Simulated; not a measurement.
# SiC (F-43m): from the listed cell to zero pressure

Aim: the volume at which the pressure of SiC (F-43m) vanishes.

Program: an electronic-structure code. Level of theory: DFT PBEsol, scalar-relativistic, plane waves, PAW. These are calculated values, not measurements.

**Experimental background.**

“On-Demand CMOS-Compatible Fabrication of Ultrathin Self-Aligned SiC Nanowire Arrays”, 2018, pmc:6267454 quotes, for a powder of SiC: lattice constant a 4.3589 Å.

The runs below are set against these values where they give the same quantity.

## 1. The system as given

It takes space group F-43m (No. 216, cubic). Conventional cell: a = 4.358 Å, b = 4.358 Å, c = 4.358 Å, α = 90.00°, β = 90.00°, γ = 90.00°. Around Si (site symmetry -43m) lie 4 C at 1.89 Å. C (site symmetry -43m) is surrounded by 4 Si at 1.89 Å.

Coordinates:

```xyz
2
Lattice="0.0000 2.1790 2.1790 2.1790 0.0000 2.1790 2.1790 2.1790 0.0000" Properties=species:S:1:pos:R:3 pbc="T T T"
Si    0.0000    0.0000    0.0000
C     1.0895    1.0895    1.0895
```

## 2. First run, at the start cell

File input.yaml:

```yaml
crystal:
  lattice:
    - [0.0, 2.179, 2.179]
    - [2.179, 0.0, 2.179]
    - [2.179, 2.179, 0.0]
  atoms:
    - { symbol: Si, position: [0.0, 0.0, 0.0] }
    - { symbol: C, position: [0.25, 0.25, 0.25] }
basis:
  ecutwfc: 420
  ecutrho_ratio: 4
kpoints:
  mp_grid: { grid: [18, 18, 18] }
hamiltonian:
  xc: pbesol
scf:
  occupations: { method: gaussian, width: 0.05 }
output:
  forces: true
  stress: true
  eigenvalues: true
```

On the command line:

```console
dft run input.yaml --threads 1 --pin off --max-ram 2560MiB --backend cpu --events-out ev --progress --plain --runs-dir out
```

Log:

```text
Warning: RAYON_NUM_THREADS=1 ignored (pool sized by the plan → 1); use --threads N
Engine: dft, x86_64-unknown-linux-gnu
Pseudopotentials: kind: paw
Pseudopotential: Si, paw, valence charge 4, recommended cutoff 420 eV (normal), Si.paw
Pseudopotential: C, paw, valence charge 4, recommended cutoff 420 eV (normal), C.paw
Functional definition: PBEsol
  exchange = pbesol_x
  correlation = pbesol_c
Crystal: 2 atoms, lattice volume = 20.692 Å³
Basis set: ecut = 420 eV, 411 PW (Γ), exchange–correlation on 48×48×48 points (8 copies of the dense FFT grid, shifted against one another)
Bands: 8, of which v1, the nominal top of the filled ones, is band 4 counted from 1 (3 counted from 0)
Symmetry: 24 space group operations
Space group: F-43m (ITA 216), of the structure as read, at distance tolerance 2.7e-5 Å
k-points: 195 of 5832 (time reversal used)
Non-local potential: Si, projectors of the file, l = 0: 2, l = 1: 2, l = 2: 2
Non-local potential: C, projectors of the file, l = 0: 2, l = 1: 2, l = 2: 1
PAW form: soft (Blöchl's): semilocal exchange-correlation on the pseudo side does not see the compensation charge
PAW frozen core: Si, regenerated for the run's functional, and the local potential with it (the file was generated under x = pbe(κ = 0.804, μ = 0.2195149727645171), c = pbe(β = 0.06672455060314922))
PAW frozen core: C, regenerated for the run's functional, and the local potential with it (the file was generated under x = pbe(κ = 0.804, μ = 0.2195149727645171), c = pbe(β = 0.06672455060314922))
PAW one-centre angular grid: Si, 110 points (default); XC on 64 Gauss nodes
PAW one-centre angular grid: C, 110 points (default); XC on 64 Gauss nodes
Initial density: superposition of atomic densities (neutral atoms: chi_scale 0, normalization atom), corrected by the library's trained network
Initial wavefunctions: pseudopotential atomic-orbital guess
Functional: x = pbesol(κ = 0.804, μ = 0.12345679012345678), c = pbesol(β = 0.046)
SCF iter   1: F=—  HF=-868.711116 eV  |F-HF|=—  |Δ(HF+E_count)|=         —  Δρ=8.25e-3  dr2=1.70e-2  ethr=1.77e-3  ⟨swp⟩=5.5  Hψ=12801  notcnv=0
preconditioner: auto → none  [insulator: Δε(μ)=1.138 eV  Ē_g=13.947 eV  σ=0.050 eV  W_gap=1.00  n_scr=0 (ndim 8)  ℏωp=23.1 eV  f_vac=0.000  D(μ)=0.00/eV (n_scr^D=0)  ε∞_Penn≈3.7]
SCF iter   2: F=—  HF=-868.706461 eV  |F-HF|=—  |Δ(HF+E_count)|=   4.66e-3  Δρ=2.41e-3  dr2=9.96e-4  ethr=2.12e-4  ⟨swp⟩=2.6  Hψ=4189  notcnv=0
SCF iter   3: F=—  HF=-868.706183 eV  |F-HF|=—  |Δ(HF+E_count)|=   2.77e-4  Δρ=7.40e-4  dr2=7.23e-5  ethr=1.25e-5  ⟨swp⟩=2.7  Hψ=2302  notcnv=0
SCF iter   4: F=—  HF=-868.706185 eV  |F-HF|=—  |Δ(HF+E_count)|=   1.44e-6  Δρ=1.01e-4  dr2=9.39e-7  ethr=9.04e-7  ⟨swp⟩=2.0  Hψ=2338  notcnv=0
iter 5 did not close the SCF: its close was put off for the readings that it lacked (scf_convergence_deferred on its scf_iter line)
SCF iter   5: F=-868.706185 eV  HF=-868.706185 eV  |F-HF|=7.28e-9  |Δ(HF+E_count)|=   6.40e-7  Δρ=8.25e-6  dr2=1.32e-8  ethr=1.17e-8  ⟨swp⟩=2.2  Hψ=2343  notcnv=0
SCF iter   6: F=-868.706185 eV  HF=-868.706185 eV  |F-HF|=3.87e-11  |Δ(HF+E_count)|=   3.76e-9  Δρ=1.91e-6  dr2=4.97e-10  ethr=1.65e-10  ⟨swp⟩=1.9  Hψ=4787  notcnv=0
SCF 1 converged in 6 iterations: F = -868.706185 eV  dr2 = 4.97e-10
SCF converged after 6 iterations
Free energy (F): -868.706185 eV
Harris-Foulkes:  -868.706185 eV  (|F-HF|=3.87e-11)
Internal energy: -868.706185 eV  (E = F + TS)
E sigma→0 (E₀):  -868.706185 eV
Fermi energy:    10.040041 eV
--- Per-component energies (eV) ---
  E_band       = 28.070536
  E_kinetic    = 135.248993
  E_local      = -103.789049  (includes V_loc(G=0)·N_el)
  E_nonlocal   = 51.980055
  E_hartree    = 31.534157
  E_xc         = -104.608592
  E_vxc        = -109.133482  (∫ρ·V_xc dr)
  E_paw        = -594.340642  (= ΣΔE_a)
  E_vpaw       = -9.304189  (= ΣTr[D̂ρ^β])
  E_aug_tail   = 0.000011  (compensation charges beyond the density's cutoff)
  E_ewald      = -284.783780
  E_core_change = 0.052661  (= ΣΔE_core)
  E_smearing   = -0.000000  (= −TS)
  E_closure    = -0.000000  (closes the sum)
  Σ components = -868.706185   (vs F -868.706185, Δ=0.00e0)
--- Forces (eV/Å), atoms counted from 1 ---
  atom   1  Si     0.00000000    -0.00000000    -0.00000000
  atom   2  C     -0.00000000     0.00000000     0.00000000
  max |Σ_I F_I| component: 1.48e-16 eV/Å
--- Stress (GPa, compression-positive) ---
       -0.180915       0.000000      -0.000000
       -0.000000      -0.180915       0.000000
       -0.000000       0.000000      -0.180915
  P = ⅓ Tr σ = -0.1809 GPa (-1.809 kbar)
--- Band table (eV; the first three rows and the last of 195) ---
  k-point 0: bands = ["-6.0030", "9.4181", "9.4181", "9.4181", "15.5855", "16.6610", "16.6610", "16.6610"]
  k-point 1: bands = ["-5.9423", "9.0755", "9.3744", "9.3744", "15.7316", "16.7028", "16.7434", "16.7434"]
  k-point 2: bands = ["-5.7610", "8.1980", "9.2546", "9.2546", "15.8397", "16.9526", "16.9526", "17.0387"]
  k-point 194: bands = ["-0.7045", "2.3377", "4.4342", "4.7110", "14.3604", "18.0576", "18.9794", "19.8272"]
```

Wall time 1.8 s (1 thread of Intel Xeon 6975P-C (Granite Rapids), shared host); peak memory 0.39 GiB.

Result: volume 10.346 Å³/atom, pressure -0.18 GPa, mesh gap 1.24 eV.

## 3. Volume adjusted, run 2

Changes to input.yaml since step 2:

```diff
@@ -2,5 +2,5 @@
   lattice:
-    - [0.0, 2.179, 2.179]
-    - [2.179, 0.0, 2.179]
-    - [2.179, 2.179, 0.0]
+    - [0.0, 2.1760907843, 2.1760907843]
+    - [2.1760907843, 0.0, 2.1760907843]
+    - [2.1760907843, 2.1760907843, 0.0]
   atoms:
```

On the command line:

```console
dft run input.yaml --threads 1 --pin off --max-ram 2560MiB --backend cpu --events-out ev --progress --plain --runs-dir out
```

Log:

```text
Warning: RAYON_NUM_THREADS=1 ignored (pool sized by the plan → 1); use --threads N
[... 7 set-up lines as earlier in the session ...]
Crystal: 2 atoms, lattice volume = 20.609 Å³
Basis set: ecut = 420 eV, 411 PW (Γ), exchange–correlation on 48×48×48 points (8 copies of the dense FFT grid, shifted against one another)
Bands: 8, of which v1, the nominal top of the filled ones, is band 4 counted from 1 (3 counted from 0)
[... 2 set-up lines as earlier in the session ...]
k-points: 195 of 5832 (time reversal used)
[... 10 set-up lines as earlier in the session ...]
SCF iter   1: F=—  HF=-868.710908 eV  |F-HF|=—  |Δ(HF+E_count)|=         —  Δρ=8.22e-3  dr2=1.68e-2  ethr=1.77e-3  ⟨swp⟩=5.5  Hψ=12802  notcnv=0
preconditioner: auto → none  [insulator: Δε(μ)=1.135 eV  Ē_g=13.983 eV  σ=0.050 eV  W_gap=1.00  n_scr=0 (ndim 8)  ℏωp=23.1 eV  f_vac=0.000  D(μ)=0.00/eV (n_scr^D=0)  ε∞_Penn≈3.7]
SCF iter   2: F=—  HF=-868.706308 eV  |F-HF|=—  |Δ(HF+E_count)|=   4.60e-3  Δρ=2.39e-3  dr2=9.67e-4  ethr=2.09e-4  ⟨swp⟩=2.6  Hψ=4187  notcnv=0
SCF iter   3: F=—  HF=-868.706039 eV  |F-HF|=—  |Δ(HF+E_count)|=   2.69e-4  Δρ=7.40e-4  dr2=7.12e-5  ethr=1.21e-5  ⟨swp⟩=2.7  Hψ=2301  notcnv=0
SCF iter   4: F=—  HF=-868.706040 eV  |F-HF|=—  |Δ(HF+E_count)|=   1.27e-6  Δρ=1.01e-4  dr2=9.30e-7  ethr=8.90e-7  ⟨swp⟩=2.0  Hψ=2337  notcnv=0
iter 5 did not close the SCF: its close was put off for the readings that it lacked (scf_convergence_deferred on its scf_iter line)
SCF iter   5: F=-868.706041 eV  HF=-868.706041 eV  |F-HF|=7.18e-9  |Δ(HF+E_count)|=   6.28e-7  Δρ=8.14e-6  dr2=1.29e-8  ethr=1.16e-8  ⟨swp⟩=2.2  Hψ=2337  notcnv=0
SCF iter   6: F=-868.706041 eV  HF=-868.706041 eV  |F-HF|=4.09e-11  |Δ(HF+E_count)|=   3.70e-9  Δρ=1.88e-6  dr2=4.81e-10  ethr=1.61e-10  ⟨swp⟩=1.9  Hψ=4792  notcnv=0
SCF 1 converged in 6 iterations: F = -868.706041 eV  dr2 = 4.81e-10
SCF converged after 6 iterations
Free energy (F): -868.706041 eV
Harris-Foulkes:  -868.706041 eV  (|F-HF|=4.09e-11)
Internal energy: -868.706041 eV  (E = F + TS)
E sigma→0 (E₀):  -868.706041 eV
Fermi energy:    10.088796 eV
--- Per-component energies (eV) ---
  E_band       = 28.391060
  E_kinetic    = 135.467904
  E_local      = -103.548129  (includes V_loc(G=0)·N_el)
  E_nonlocal   = 52.032734
  E_hartree    = 31.495726
  E_xc         = -104.682362
  E_vxc        = -109.227944  (∫ρ·V_xc dr)
  E_paw        = -594.360082  (= ΣΔE_a)
  E_vpaw       = -9.324856  (= ΣTr[D̂ρ^β])
  E_aug_tail   = 0.000014  (compensation charges beyond the density's cutoff)
  E_ewald      = -285.164508
  E_core_change = 0.052661  (= ΣΔE_core)
  E_smearing   = -0.000000  (= −TS)
  E_closure    = -0.000000  (closes the sum)
  Σ components = -868.706041   (vs F -868.706041, Δ=0.00e0)
--- Forces (eV/Å), atoms counted from 1 ---
  atom   1  Si     0.00000000    -0.00000000     0.00000000
  atom   2  C     -0.00000000     0.00000000     0.00000000
  max |Σ_I F_I| component: 2.22e-16 eV/Å
--- Stress (GPa, compression-positive) ---
        0.711314      -0.000000      -0.000000
        0.000000       0.711314       0.000000
       -0.000000       0.000000       0.711314
  P = ⅓ Tr σ = 0.7113 GPa (7.113 kbar)
--- Band table (eV; the first three rows and the last of 195) ---
  k-point 0: bands = ["-5.9841", "9.4686", "9.4686", "9.4686", "15.6824", "16.7391", "16.7391", "16.7391"]
  k-point 1: bands = ["-5.9232", "9.1260", "9.4248", "9.4248", "15.8269", "16.7822", "16.8217", "16.8217"]
  k-point 2: bands = ["-5.7413", "8.2477", "9.3049", "9.3049", "15.9294", "17.0314", "17.0314", "17.1235"]
  k-point 194: bands = ["-0.6645", "2.3819", "4.4671", "4.7462", "14.4165", "18.1374", "19.0626", "19.9102"]
```

It took 1.7 s on 1 thread of Intel Xeon 6975P-C (Granite Rapids), shared host; peak memory 0.36 GiB.

This gives: volume 10.305 Å³/atom, pressure 0.71 GPa, gap on the mesh 1.24 eV.

## 4. Next volume, run 3

Changes to input.yaml since step 3:

```diff
@@ -2,5 +2,5 @@
   lattice:
-    - [0.0, 2.1760907843, 2.1760907843]
-    - [2.1760907843, 0.0, 2.1760907843]
-    - [2.1760907843, 2.1760907843, 0.0]
+    - [0.0, 2.1784055333, 2.1784055333]
+    - [2.1784055333, 0.0, 2.1784055333]
+    - [2.1784055333, 2.1784055333, 0.0]
   atoms:
```

On the command line:

```console
dft run input.yaml --threads 1 --pin off --max-ram 2560MiB --backend cpu --events-out ev --progress --plain --runs-dir out
```

Log:

```text
Warning: RAYON_NUM_THREADS=1 ignored (pool sized by the plan → 1); use --threads N
[... 7 set-up lines as earlier in the session ...]
Crystal: 2 atoms, lattice volume = 20.675 Å³
Basis set: ecut = 420 eV, 411 PW (Γ), exchange–correlation on 48×48×48 points (8 copies of the dense FFT grid, shifted against one another)
Bands: 8, of which v1, the nominal top of the filled ones, is band 4 counted from 1 (3 counted from 0)
[... 2 set-up lines as earlier in the session ...]
k-points: 195 of 5832 (time reversal used)
[... 10 set-up lines as earlier in the session ...]
SCF iter   1: F=—  HF=-868.711128 eV  |F-HF|=—  |Δ(HF+E_count)|=         —  Δρ=8.24e-3  dr2=1.69e-2  ethr=1.77e-3  ⟨swp⟩=5.5  Hψ=12801  notcnv=0
preconditioner: auto → none  [insulator: Δε(μ)=1.137 eV  Ē_g=13.954 eV  σ=0.050 eV  W_gap=1.00  n_scr=0 (ndim 8)  ℏωp=23.1 eV  f_vac=0.000  D(μ)=0.00/eV (n_scr^D=0)  ε∞_Penn≈3.7]
SCF iter   2: F=—  HF=-868.706484 eV  |F-HF|=—  |Δ(HF+E_count)|=   4.64e-3  Δρ=2.41e-3  dr2=9.90e-4  ethr=2.12e-4  ⟨swp⟩=2.6  Hψ=4189  notcnv=0
SCF iter   3: F=—  HF=-868.706208 eV  |F-HF|=—  |Δ(HF+E_count)|=   2.76e-4  Δρ=7.40e-4  dr2=7.21e-5  ethr=1.24e-5  ⟨swp⟩=2.7  Hψ=2303  notcnv=0
SCF iter   4: F=—  HF=-868.706209 eV  |F-HF|=—  |Δ(HF+E_count)|=   1.33e-6  Δρ=1.01e-4  dr2=9.36e-7  ethr=9.01e-7  ⟨swp⟩=2.0  Hψ=2338  notcnv=0
iter 5 did not close the SCF: its close was put off for the readings that it lacked (scf_convergence_deferred on its scf_iter line)
SCF iter   5: F=-868.706210 eV  HF=-868.706210 eV  |F-HF|=7.25e-9  |Δ(HF+E_count)|=   6.37e-7  Δρ=8.22e-6  dr2=1.31e-8  ethr=1.17e-8  ⟨swp⟩=2.2  Hψ=2344  notcnv=0
SCF iter   6: F=-868.706210 eV  HF=-868.706210 eV  |F-HF|=3.74e-11  |Δ(HF+E_count)|=   3.21e-9  Δρ=1.91e-6  dr2=4.92e-10  ethr=1.64e-10  ⟨swp⟩=1.9  Hψ=4787  notcnv=0
SCF 1 converged in 6 iterations: F = -868.706210 eV  dr2 = 4.92e-10
SCF converged after 6 iterations
Free energy (F): -868.706210 eV
Harris-Foulkes:  -868.706210 eV  (|F-HF|=3.74e-11)
Internal energy: -868.706210 eV  (E = F + TS)
E sigma→0 (E₀):  -868.706210 eV
Fermi energy:    10.049981 eV
--- Per-component energies (eV) ---
  E_band       = 28.135915
  E_kinetic    = 135.293500
  E_local      = -103.739930  (includes V_loc(G=0)·N_el)
  E_nonlocal   = 51.990997
  E_hartree    = 31.526314
  E_xc         = -104.623597
  E_vxc        = -109.152696  (∫ρ·V_xc dr)
  E_paw        = -594.344670  (= ΣΔE_a)
  E_vpaw       = -9.308478  (= ΣTr[D̂ρ^β])
  E_aug_tail   = 0.000011  (compensation charges beyond the density's cutoff)
  E_ewald      = -284.861495
  E_core_change = 0.052661  (= ΣΔE_core)
  E_smearing   = -0.000000  (= −TS)
  E_closure    = -0.000000  (closes the sum)
  Σ components = -868.706210   (vs F -868.706210, Δ=0.00e0)
--- Forces (eV/Å), atoms counted from 1 ---
  atom   1  Si     0.00000000    -0.00000000    -0.00000000
  atom   2  C     -0.00000000     0.00000000     0.00000000
  max |Σ_I F_I| component: 2.22e-16 eV/Å
--- Stress (GPa, compression-positive) ---
        0.000625      -0.000000      -0.000000
       -0.000000       0.000625       0.000000
       -0.000000       0.000000       0.000625
  P = ⅓ Tr σ = 0.0006 GPa (0.006 kbar)
--- Band table (eV; the first three rows and the last of 195) ---
  k-point 0: bands = ["-5.9991", "9.4284", "9.4284", "9.4284", "15.6053", "16.6769", "16.6769", "16.6769"]
  k-point 1: bands = ["-5.9384", "9.0858", "9.3847", "9.3847", "15.7510", "16.7190", "16.7593", "16.7593"]
  k-point 2: bands = ["-5.7570", "8.2081", "9.2649", "9.2649", "15.8580", "16.9687", "16.9687", "17.0560"]
  k-point 194: bands = ["-0.6963", "2.3467", "4.4409", "4.7182", "14.3718", "18.0739", "18.9964", "19.8441"]
```

Wall time 1.7 s (1 thread of Intel Xeon 6975P-C (Granite Rapids), shared host); peak memory 0.39 GiB.

Read off: volume 10.338 Å³/atom, pressure 0.00 GPa, gap on the mesh 1.24 eV.

## 5. The runs together

| run | functional | volume (Å³/atom) | pressure (GPa) | energy from the first of its functional (meV/atom) | k mesh |
| --- | --- | --- | --- | --- | --- |
| 1 | PBEsol | 10.346 | -0.18 | 0.0 | 18×18×18 |
| 2 | PBEsol | 10.305 | 0.71 | 0.1 | 18×18×18 |
| 3 | PBEsol | 10.338 | 0.00 | 0.0 | 18×18×18 |

## 6. What came out

| quantity | value |
| --- | --- |
| volume | 10.338 Å³/atom |
| pressure | 0.00 GPa |
| conventional cell | a = 4.357 Å, b = 4.357 Å, c = 4.357 Å, α = 90.00°, β = 90.00°, γ = 90.00° |
| gap on the mesh | 1.24 eV |

**Reading.** The volume went from 10.35 to 10.34 Å³/atom (-0.1 %), where 0.00 GPa is left. A measured lattice constant a of SiC is 4.3589 Å (powder; quoted in “On-Demand CMOS-Compatible Fabrication of Ultrathin Self-Aligned SiC Nanowire Arrays”, 2018, pmc:6267454); the calculated 4.357 Å misses it by 0.0 %. The calculation has no thermal expansion or zero-point motion.

These are semilocal Kohn-Sham gaps, which aren't the measured quantity. Such gaps usually fall short of the measured ones.
